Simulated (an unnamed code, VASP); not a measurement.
One calculation of SrO, two programs

```
Sr O
1.0
     4.23479    0.00000    0.00000
    -2.11740    3.66744    0.00000
     0.00000    0.00000    5.11075
Sr O
2 2
Cartesian
  2.1174 1.2225 2.2352
  0.0000 2.4450 -0.3201
  2.1174 1.2225 4.7920
  0.0000 2.4450 2.2367
```

Alike in both runs: functional PBEsol; k mesh 6 × 6 × 4; occupations gaussian, width 0.1 eV; no spin polarisation.

The unnamed code relaxed the structure, and its values are those at the end. VASP's run is a single point on that final structure, the one shown.

|  | VASP | unnamed code |
| --- | --- | --- |
| version | VASP 6.6.1 | unnamed code |
| potentials or method | VASP PAW PBE potentials, release 64 (Sr_sv, O) | scalar-relativistic, plane waves, PAW |
| plane-wave cutoff (eV) | 520 | 420 |
| valence electrons in the cell | 32 | 32 |

|  | VASP | unnamed code | unnamed code less VASP |
| --- | --- | --- | --- |
| gap on the k mesh at the Fermi level (eV) | 2.59 | 2.61 | +0.021 |
| least direct gap on the mesh (eV) | 2.59 | 2.61 | +0.021 |
| pressure (GPa) | 0.6 | 0.0 | -0.56 |

Caveats: the PAW data sets were made with another functional, which shifts forces and pressure a little (VASP).

Cost of the runs:

|  | unnamed code | VASP |
| --- | --- | --- |
| wall time | 65 s | not given |
| run on | 1 thread | 1 core |
| processor | Arm Neoverse V2 | Intel Xeon 6975P-C (Granite Rapids) |
| launch command | `dft run input.yaml --threads 1 --pin off --max-ram 2560MiB --backend cpu --events-out ev --progress --plain --runs-dir out` | `mpirun -np 1 vasp_std > vasp.out` |

Each run was timed once on a shared host, so it is rough. The unnamed code's time covers its whole relaxation, of 13 steps. The unnamed code was a development build. These times show the scale of the cost.
